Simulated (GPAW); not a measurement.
PtS2:

```
Pt S
1.0
     3.54320    0.00000    0.00000
    -1.77160    3.06850    0.00000
     0.00000    0.00000    5.03880
Pt S
1 2
Direct
  0.00000 0.00000 0.00000
  0.66667 0.33333 0.77300
  0.33333 0.66667 0.22700
```

| Quantity | Value |
| --- | --- |
| Program | GPAW 26.7.0 |
| Task | relaxation of cell and atoms |
| Functional | PBE |
| Potentials or basis | GPAW PAW data sets (gpaw-data 1.2.1) |
| Cutoff | 600 eV |
| Basis | pw |
| k mesh | 9 × 9 × 5 |
| Occupations | fermi-dirac, width 0.05 eV |
| Spin | no spin polarisation |

At the start: pressure 11.7 GPa; volume 18.26 Å³/atom.

Question: Where does the relaxation end?

Answer: Over 40 steps the energy falls by 65.8 meV/atom and the volume is 21.03 Å³/atom (+15.1 %); space group P-3m1 (No. 164, to 0.05 Å).

The path:
| step | energy change (eV) | largest force (eV/Å) | pressure (GPa) | volume (Å³) |
| --- | --- | --- | --- | --- |
| 1 | 0.0000 | 1.2918 | 11.75 | 54.78 |
| 2 | -0.0751 | 0.9040 | 8.34 | 55.52 |
| 3 | -0.1475 | 0.2920 | 3.11 | 56.82 |
| 4 | -0.1512 | 0.3324 | -2.03 | 58.36 |
| 5 | -0.1522 | 0.3160 | -1.90 | 58.32 |
| 6 | -0.1541 | 0.2841 | -1.64 | 58.26 |
| 7 | -0.1565 | 0.2381 | -1.27 | 58.16 |
| 8 | -0.1587 | 0.1803 | -0.80 | 58.04 |
| 9 | -0.1605 | 0.1140 | -0.26 | 57.91 |
| 10 | -0.1614 | 0.0442 | 0.30 | 57.78 |
| 11 | -0.1615 | 0.0199 | 0.83 | 57.68 |
| 12 | -0.1615 | 0.0189 | 0.82 | 57.68 |
| 13 | -0.1616 | 0.0170 | 0.80 | 57.69 |
| 14 | -0.1616 | 0.0141 | 0.78 | 57.70 |
| 15 | -0.1617 | 0.0104 | 0.75 | 57.72 |
| 16 | -0.1619 | 0.0060 | 0.71 | 57.73 |
| 17 | -0.1620 | 0.0008 | 0.67 | 57.75 |
| 18 | -0.1622 | 0.0050 | 0.62 | 57.78 |
| 19 | -0.1624 | 0.0120 | 0.57 | 57.81 |
| 20 | -0.1626 | 0.0200 | 0.50 | 57.84 |
| 21 | -0.1629 | 0.0291 | 0.43 | 57.88 |
| 22 | -0.1632 | 0.0391 | 0.35 | 57.93 |
| 23 | -0.1636 | 0.0492 | 0.26 | 57.99 |
| 24 | -0.1640 | 0.0588 | 0.19 | 58.05 |
| 25 | -0.1645 | 0.0666 | 0.12 | 58.12 |
| 26 | -0.1651 | 0.0715 | 0.08 | 58.19 |
| 27 | -0.1659 | 0.0721 | 0.07 | 58.26 |
| 28 | -0.1668 | 0.0674 | 0.11 | 58.34 |
| 29 | -0.1680 | 0.0569 | 0.19 | 58.43 |
| 30 | -0.1693 | 0.0420 | 0.29 | 58.53 |
| 31 | -0.1708 | 0.0265 | 0.40 | 58.66 |
| 32 | -0.1726 | 0.0161 | 0.47 | 58.84 |
| 33 | -0.1748 | 0.0168 | 0.44 | 59.09 |
| 34 | -0.1772 | 0.0297 | 0.31 | 59.42 |
| 35 | -0.1800 | 0.0467 | 0.14 | 59.83 |
| 36 | -0.1831 | 0.0499 | 0.08 | 60.28 |
| 37 | -0.1865 | 0.0286 | 0.19 | 60.77 |
| 38 | -0.1900 | 0.0019 | 0.33 | 61.35 |
| 39 | -0.1937 | 0.0118 | 0.20 | 62.12 |
| 40 | -0.1973 | 0.0392 | -0.04 | 63.08 |

Final structure:
```xyz
3
Lattice="3.5857 0.0000 0.0000 -1.7929 3.1053 0.0000 0.0000 0.0000 5.6647" Properties=species:S:1:pos:R:3 pbc="T T T"
Pt    0.0000    0.0000    0.0000
S     1.7929    1.0351    4.4390
S     0.0000    2.0702    1.2257
```

Caveat: the real-space grid changes only in steps as the cell moves; the volume moved by over 15 % at a fixed basis, so the end points are rough; this functional lacks dispersion, which binds the layers, so the pressure and a relaxed spacing across them are unreliable, and here the layers came unbound; the volume moved by +15 % from the deposited cell, more than functionals usually miss.

The PBE cell relaxation behind this (3 atoms in its input) took 24 min of wall time on one thread of Arm Neoverse V2. The host was shared with other jobs.
